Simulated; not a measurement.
SnSb: the change of energy less free atoms and pressure with volume per atom

All results are calculated. Periodic Kohn-Sham DFT of a crystal at fixed atoms; pressure and stress are positive in compression; the energy is the free energy less that of spherical unpolarised free atoms; site moments are those in the method's own spheres, positive along +z.

Cell of the first row (space group Fm-3m, No. 225):
```
CELL_PARAMETERS angstrom
0.00000 3.01300 3.01300
3.01300 0.00000 3.01300
3.01300 3.01300 0.00000
ATOMIC_POSITIONS crystal
Sn 0.00000 0.00000 0.00000
Sb 0.50000 0.50000 0.50000
```

Settings of every row: method all-electron LAPW; functional PBE; relativity scalar; k mesh 10x10x10; filling fermi-dirac; smearing width 0.05 eV; basis error target 1 meV/atom; nucleus gaussian.

Atom start moment: 0 on all atoms.

Limits: no spin-orbit coupling on heavy atoms.

| row | volume per atom (Å³) | energy less free atoms (eV/atom) | pressure (GPa) |
| --- | --- | --- | --- |
| 1 | 27.354 | -3.9347 | 5.065 |
| 2 | 28.073 | -3.9533 | 3.264 |
| 3 | 28.793 | ? | ? |
| 4 | 29.513 | -3.9688 | 0.307 |
| 5 | 30.233 | -3.9674 | -0.887 |

Question: what energy less free atoms and pressure should row 3 give?

Worked fit of energy less free atoms. Take u = (V_r/V)^(2/3) − 1 with V_r = 28.793 Å³ an atom, which is twice the finite (Eulerian) strain; such expansions in the strain, on which the Birch-Murnaghan equation of state is built, carry the rest volume and the bulk modulus. The shown rows have u = 0.03477, 0.01703, -0.01633, -0.03201. Least squares give energy less free atoms = −3.96437 + 0.458 × u + 11.366 × u² eV/atom; a straight line predicts inner rows, each left out in turn, worse (root mean square 0.0073 against 5.5e-05 eV/atom). All shown rows lie on it to the printed digit. Its lowest point lies at u = -0.0201, or V = 29.69 Å³ an atom, and the curvature there gives the bulk modulus at fixed shape and fractions, B = (4/9)(1 + u)² E″(u)/V = 52.4 GPa. The withheld row has u = 0, so the fit gives −3.96437 + 0.458 × (0) + 11.366 × (0)² = -3.9644 eV/atom.

The calculation gave -3.9644 eV/atom. The fit meets it to the printed digit.

Worked fit of pressure. Take u = (V_r/V)^(2/3) − 1 with V_r = 28.793 Å³ an atom, which is twice the finite (Eulerian) strain; such expansions in the strain, on which the Birch-Murnaghan equation of state is built, carry the rest volume and the bulk modulus. The shown rows have u = 0.03477, 0.01703, -0.01633, -0.03201. Least squares give pressure = 1.6841 + 88.436 × u + 253.29 × u² GPa; a straight line predicts inner rows, each left out in turn, worse (root mean square 0.16 against 0.0011 GPa). All shown rows lie on it to the printed digit. The pressure vanishes at u = -0.0202, or V = 29.69 Å³ an atom, and there the bulk modulus at fixed shape and fractions is B = −V dP/dV = (2/3)(1 + u) dP/du = 51.1 GPa. The withheld row has u = 0, so the fit gives 1.6841 + 88.436 × (0) + 253.29 × (0)² = 1.684 GPa.

The calculation gave 1.683 GPa. The fit lies 0.001 GPa (0.017 % of the column's range) above it, one unit of the last digit.

Time and hardware: 5 timed runs behind this (inputs of 2 atoms) needed 10 to 20 s of wall time each (median 12 s), on one thread (processor not recorded). The program was a development build.
